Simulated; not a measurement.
**InGaN2: energy along a strain**

InGaN2, P3m1, a = 3.354 Å, c = 5.500 Å. The structure is a Materials Project entry; whether it is the stable form wasn't checked. The program: PBEsol, PAW, 420 eV, Γ-centred 12×12×6 mesh on 4 atoms, Gaussian smearing 0.03 eV; no spin polarisation. Cell vectors (Å): 3.354 0.000 0.000; -1.677 2.904 0.000; 0.000 0.000 5.500. The cell is strained by x per cent times the pattern (0 0 0 0 0 1) in the order xx yy zz yz xz xy (engineering shears), with fractional coordinates held. y is the free energy over the start, V0 = 13.391 Å³/atom. Symmetry makes y even in x.

```
x (%) y (meV/atom)
-2.00             ?
-1.00          0.48
 0.00          0.00
 0.50          0.12
 0.75          0.27
 1.25          0.75
 1.50          1.08
 1.75          1.46
```

**Question.** Fit y = c2 x² + c4 x⁴ to the other rows, get the stiffness along the pattern, and predict the missing energy.

**Answer.** Least squares on the rows shown. y = 0.4832 x² − 0.001976 x⁴. The clamped-ion stiffness p·C·p = 2 × 4.832 eV × 160.2 / 13.391 Å³ = 116 GPa, which is C66 in these axes. At x = -2.00 the fit asked for gives 1.90 meV/atom. The run gave 1.92 meV/atom, so the fit is 0.02 meV/atom too low, a small miss on the scale of the series.

Cost: 8 runs of about 3.5 core-minutes in all, on Intel Xeon 6975P-C (Granite Rapids) (shared hosts).